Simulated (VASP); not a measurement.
# Al2O3 (P-6m2) in VASP: further runs

The runs below take Al2O3 through single point, with LDA.

Everything below comes from runs of VASP 6.6.1. Logs are shortened: lines on timing, memory, paths and dates and some standing lists are left out, and cuts for length are marked.

### Step 1. The undisturbed crystal

The structure is hexagonal, space group P-6m2 (No. 187). Conventional cell: a = 2.884 Å, b = 2.884 Å, c = 9.337 Å, α = 90.00°, β = 90.00°, γ = 120.00°. Al (site symmetry 3m) has 3 O at 1.80 Å as nearest neighbours. Around O (site symmetry 3m) lie 3 Al at 1.80 Å. Around O (site symmetry -6m2) lie 6 Al at 2.18 Å.

Measurements of this composition are mostly on another form, of space group No. 167.

### Step 2. Single point, LDA

Contents of INCAR:

```
SYSTEM = Al2O3
ADDGRID = .False.
ALGO = Normal
EDIFF = 1E-7
ENCUT = 400
GGA = CA
ISIF = 2
ISMEAR = 0
LASPH = .True.
LCHARG = .False.
LREAL = .False.
LWAVE = .False.
NBANDS = 20
NELM = 100
PREC = Accurate
SIGMA = 0.2
```

Contents of KPOINTS:

```
k-points
0
Gamma
  8 8 2
  0 0 0
```

Contents of POSCAR:

```
Al2O3
1.0
    2.8843249483      0.0000000000      0.0000000000
   -1.4421624742      2.4978986780      0.0000000000
    0.0000000000      0.0000000000      9.3367544600
Al O
2 3
Direct
    0.0201740000      0.0015410000      0.8459560000
   -0.0106190000      0.0116930000      0.1469690000
    0.3593880000      0.6969930000      0.7784420000
    0.6720950000      0.3356920000      0.0006800000
    0.2965360000      0.6254120000      0.2118800000
```

Potentials or basis: VASP PAW LDA potentials, release 64 (Al, O).

On the command line:

```bash
$ cat potpaw_LDA.64/Al/POTCAR potpaw_LDA.64/O/POTCAR > POTCAR
$ mpirun -np 1 vasp_std > vasp.out
```

OUTCAR:

```text
SYSTEM = Al2O3
   EDIFF = 1E-7
   ENCUT = 400
   GGA = CA
   ISIF = 2
   ISMEAR = 0
   LASPH = .True.
   LREAL = .False.
   NELM = 100
   PREC = Accurate

 Found     68 irreducible k-points:

 Following reciprocal coordinates:
            Coordinates               Weight
  0.000000  0.000000  0.000000      1.000000
  0.125000 -0.000000  0.000000      2.000000
  0.000000  0.125000  0.000000      2.000000
 -0.125000  0.125000  0.000000      2.000000
  0.250000 -0.000000  0.000000      2.000000
  0.000000  0.250000  0.000000      2.000000
   k-points           NKPTS =     68   k-points in BZ     NKDIM =     68   number of bands    NBANDS=     20
   number of dos      NEDOS =    301   number of ions     NIONS =      5
   total plane-waves  NPLWV =  25600
   dimension x,y,z NGX =    20 NGY =   20 NGZ =   64
   dimension x,y,z NGXF=    40 NGYF=   40 NGZF=  128
   ions per type =               2   3
   NGX,Y,Z   is equivalent  to a cutoff of  11.53, 11.53, 11.40 a.u.
   NGXF,Y,Z  is equivalent  to a cutoff of  23.06, 23.06, 22.79 a.u.
 SYSTEM =  Al2O3
   PREC   = accura    normal or accurate (medium, high low for compatibility)
   ISTART =      0    job   : 0-new  1-cont  2-samecut
   ICHARG =      2    charge: 1-file 2-atom 10-const
   ISPIN  =      1    spin polarized calculation?
   LNONCOLLINEAR =      F non collinear calculations
   LSORBIT =      F    spin-orbit coupling
   LASPH  =      T    aspherical Exc in radial PAW
   ENCUT  =  400.0 eV  29.40 Ry    5.42 a.u.   4.70  4.70 15.23*2*pi/ulx,y,z
   NELM   =    100;   NELMIN=  2; NELMDL= -5     # of ELM steps
   EDIFF  = 0.1E-06   stopping-criterion for ELM
   LREAL  =      F    real-space projection
   EDIFFG = 0.1E-05   stopping-criterion for IOM
   NSW    =      0    number of steps for IOM
   IBRION =     -1    ionic relax: 0-MD 1-quasi-New 2-CG
   NFREE  =      0    steps in history (QN), initial steepest desc. (CG)
   ISIF   =      2    stress and relaxation
   ISYM   =      2    0-nonsym 1-usesym 2-fastsym
   POTIM  = 0.5000    time-step for ionic-motion
   TEBEG  =    0.0;   TEEND  =   0.0 temperature during run
   PSTRESS=    0.0 pullay stress
   NELECT =      24.0000    total number of electrons
   NUPDOWN=      -1.0000    fix difference up-down
   EMIN   =  10.00;   EMAX   =-10.00  energy-range for DOS
   EFERMI =   0.00;   METHOD = LEGACY
   ISMEAR =     0;   SIGMA  =   0.20  broadening in eV -4-tet -1-fermi 0-gaus
   EFERMI_NEDOS =   21; number of points for ismear=-14 and -15
   IALGO  =     38    algorithm
   IMIX   =      4    mixing-type and parameters
     AMIX     =   0.40;   BMIX     =  1.00
     AMIX_MAG =   1.60;   BMIX_MAG =  1.00
  volume/ion in A,a.u.               =      13.45        90.79
  Fermi-wavevector in a.u.,A,eV,Ry     =   1.161111  2.194181 18.343074  1.348178
  Thomas-Fermi vector in A             =   2.297686
   LORBIT       =      0    0 simple, 1 ext, 2 COOP (PROOUT), +10 PAW based schemes
   GGA     = CA    functional components
   LHFCALC =     F    Hartree Fock is set to
   AEXX    =    0.0000 exact exchange contribution
   IVDW    =     0    specifies the selected vdW correction
   LEPSILON=     F    determine dielectric tensor
   LRPA    =     F    only Hartree local field effects (RPA)
 non-spin polarized calculation
 Gauss-broadening in eV      SIGMA  =   0.20
  energy-cutoff  :      400.00
  volume of cell :       67.27
 maximum number of plane-waves:      1243
   NGX =  9   NGY =  9   NGZ = 31

 number of electron      23.9999999 magnetization

 Free energy of the ion-electron system (eV)
  ---------------------------------------------------
  ext. energy  EPLUGINS =         0.00000000
  ---------------------------------------------------
  free energy    TOTEN  =       -39.88364276 eV

  energy without entropy =      -39.88364276  energy(sigma->0) =      -39.88364276

 E-fermi :   1.7032     XC(G=0):  -8.8528

 val. band max:        0.7699244974   @ k =  -0.2500   0.1250   0.0000
 cond. band min:       5.5696952116   @ k =   0.0000   0.0000   0.0000
 fundamental gap:      4.7997707142
 Fermi energy:         1.7032419942

 k-point     1 :       0.0000    0.0000    0.0000
  band No.  band energies     occupation
      1     -17.8490      2.00000
      2     -16.9970      2.00000
      3     -15.3678      2.00000
      4      -4.1606      2.00000
      5      -1.5617      2.00000
      6      -1.2618      2.00000
      7      -1.1064      2.00000
      8      -0.9453      2.00000
      9      -0.6944      2.00000
     10       0.3036      2.00000
     11       0.4113      2.00000
     12       0.4689      2.00000
     13       5.5697      0.00000
     14       7.9541      0.00000
     15       8.2717      0.00000
     16       9.6273      0.00000
     17      13.1682      0.00000
     18      14.8470      0.00000
     19      15.1199      0.00000
     20      15.3087      0.00000

 k-point     2 :       0.1250   -0.0000    0.0000
  band No.  band energies     occupation
      1     -17.6552      2.00000
      2     -16.8498      2.00000
      3     -15.2997      2.00000
      4      -4.0692      2.00000
      5      -2.0590      2.00000
      6      -1.6957      2.00000
      7      -1.4203      2.00000
      8      -1.2216      2.00000
      9      -0.9889      2.00000
     10      -0.0832      2.00000
     11       0.2435      2.00000
     12       0.7037      2.00000
     13       6.4022      0.00000
     14       8.3420      0.00000
     15       8.7272      0.00000
     16      10.1652      0.00000
     17      13.1231      0.00000
     18      13.8278      0.00000
     19      14.0981      0.00000
     20      15.1451      0.00000

 k-point     3 :       0.0000    0.1250    0.0000
  band No.  band energies     occupation
      1     -17.6560      2.00000
      2     -16.8510      2.00000
      3     -15.2969      2.00000
      4      -4.0633      2.00000
      5      -2.0430      2.00000
      6      -1.6737      2.00000
      7      -1.4486      2.00000
      8      -1.3837      2.00000
      9      -0.8317      2.00000
     10      -0.1455      2.00000
     11       0.3479      2.00000
     12       0.6655      2.00000
     13       6.3995      0.00000
     14       8.3495      0.00000
     15       8.7307      0.00000
     16      10.1398      0.00000
     17      13.1170      0.00000
     18      13.7799      0.00000
     19      14.2488      0.00000
     20      15.2041      0.00000

 k-point     4 :      -0.1250    0.1250    0.0000
  band No.  band energies     occupation
      1     -17.6555      2.00000
      2     -16.8503      2.00000
      3     -15.2981      2.00000
      4      -4.0672      2.00000
      5      -2.0805      2.00000
      6      -1.6980      2.00000
      7      -1.4385      2.00000
      8      -1.1838      2.00000
      9      -0.9821      2.00000
     10      -0.1296      2.00000
     11       0.2990      2.00000
     12       0.6940      2.00000
     13       6.4023      0.00000
     14       8.3472      0.00000
     15       8.7293      0.00000
     16      10.1566      0.00000
     17      13.1219      0.00000
     18      13.8266      0.00000
     19      14.1738      0.00000
     20      15.1290      0.00000

 k-point     5 :       0.2500   -0.0000    0.0000
  band No.  band energies     occupation
      1     -17.1300      2.00000
      2     -16.4682      2.00000
      3     -15.1610      2.00000
      4      -4.2163      2.00000
      5      -3.4015      2.00000
      6      -2.5114      2.00000
      7      -2.2495      2.00000
      8      -1.5969      2.00000
      9      -1.2898      2.00000
     10      -0.2643      2.00000
     11       0.0609      2.00000
     12       0.7104      2.00000
     13       7.8304      0.00000
     14       9.0071      0.00000
     15       9.5626      0.00000
     16      10.9315      0.00000
     17      12.2795      0.00000
     18      13.1192      0.00000
     19      13.3520      0.00000
     20      14.2441      0.00000

 k-point     6 :       0.0000    0.2500    0.0000
  band No.  band energies     occupation
      1     -17.1339      2.00000
      2     -16.4758      2.00000
      3     -15.1453      2.00000
      4      -4.1832      2.00000
      5      -3.4392      2.00000
      6      -2.5292      2.00000
      7      -2.2630      2.00000
      8      -1.7077      2.00000
      9      -1.1297      2.00000
     10      -0.3061      2.00000
     11       0.1656      2.00000
     12       0.6711      2.00000
     13       7.8292      0.00000
     14       9.0336      0.00000
     15       9.5753      0.00000
     16      10.9187      0.00000
     17      12.2832      0.00000
     18      13.0587      0.00000
     19      13.3824      0.00000
     20      14.0503      0.00000

 [... further k-points ...]
[... 5 lines left out ...]
  --------------------------------------------------------------------------------------
  -------------------------------------------------------------------------------------
  Total       -3.6283798     -1.3785223     -2.2226001     -0.2198427      3.3283488     -0.2862828
  in kB      -86.4188307    -32.8329146    -52.9367122     -5.2360982     79.2728497     -6.8185316
  external PRESSURE =     -57.3961525 kB  Pullay stress =       0.0000000 kB

 VOLUME and BASIS-vectors are now :
 -----------------------------------------------------------------------------
  energy-cutoff  :      400.00
  volume of cell :       67.27
      direct lattice vectors                 reciprocal lattice vectors
     2.884324948  0.000000000  0.000000000     0.346701574  0.200168247  0.000000000
    -1.442162474  2.497898678  0.000000000     0.000000000  0.400336494  0.000000000
     0.000000000  0.000000000  9.336754460     0.000000000  0.000000000  0.107103598

 POSITION                                       TOTAL-FORCE (eV/Angst)
 -----------------------------------------------------------------------------------
      0.05597      0.00385      7.89848        -0.474319      1.128745      1.142333
      2.83683      0.02921      1.37221        -0.063583     -3.225884     -1.339424
      0.03141      1.74102      7.26812         0.544782     -1.251326     -0.319890
      1.45442      0.83852      0.00635        -0.131333     -0.092768     -0.751418
     -0.04664      1.56222      1.97827         0.124453      3.441233      1.268400
 -----------------------------------------------------------------------------------
    total drift:                                0.000396      0.000027     -0.000094

  FREE ENERGIE OF THE ION-ELECTRON SYSTEM (eV)
  ---------------------------------------------------
  free  energy   TOTEN  =       -39.8836427590 eV

  energy  without entropy=      -39.8836427590  energy(sigma->0) =      -39.88364276
```

It took 37 s on 1 thread of Intel Xeon 6975P-C (Granite Rapids), shared host; peak memory 0.17 GiB.

These settings aren't checked as converged: the numbers below hold their error.

What came out:

| Property | Result |
| --- | --- |
| Free energy | -39.8836 eV |
| Largest force | 3.670 eV/Å |
| Band gap on the k mesh | 4.80 eV, indirect (least direct gap 5.10 eV) |

Caveat: the cutoff is under 1.25 times the usual one of these potentials, so pressure, stress and relaxed cells hold a basis-set (Pulay) error.

### Step 3. Single point, LDA

INCAR, as its differences from that of step 2:

```diff
@@ -14,3 +14,3 @@
 NELM = 100
-PREC = Accurate
-SIGMA = 0.2
+PREC = Normal
+SIGMA = 0.05
```

KPOINTS is that of step 2.

POSCAR is that of step 2.

Potentials or basis: VASP PAW LDA potentials, release 64 (Al, O).

On the command line:

```bash
$ cat potpaw_LDA.64/Al/POTCAR potpaw_LDA.64/O/POTCAR > POTCAR
$ mpirun -np 1 vasp_std > vasp.out
```

It took 18 s on 1 thread of Intel Xeon 6975P-C (Granite Rapids), shared host; peak memory 0.15 GiB.

The run converged, but some of its settings lie outside the range that counts as converged, so its numbers aren't taken as properties of the crystal.

What came out:

```
Free energy            : -39.8915 eV
Largest force          : 3.668 eV/Å
Band gap on the k mesh : 4.80 eV, indirect (least direct gap 5.10 eV)
```

Caveat: the cutoff is under 1.25 times the usual one of these potentials, so pressure, stress and relaxed cells hold a basis-set (Pulay) error.
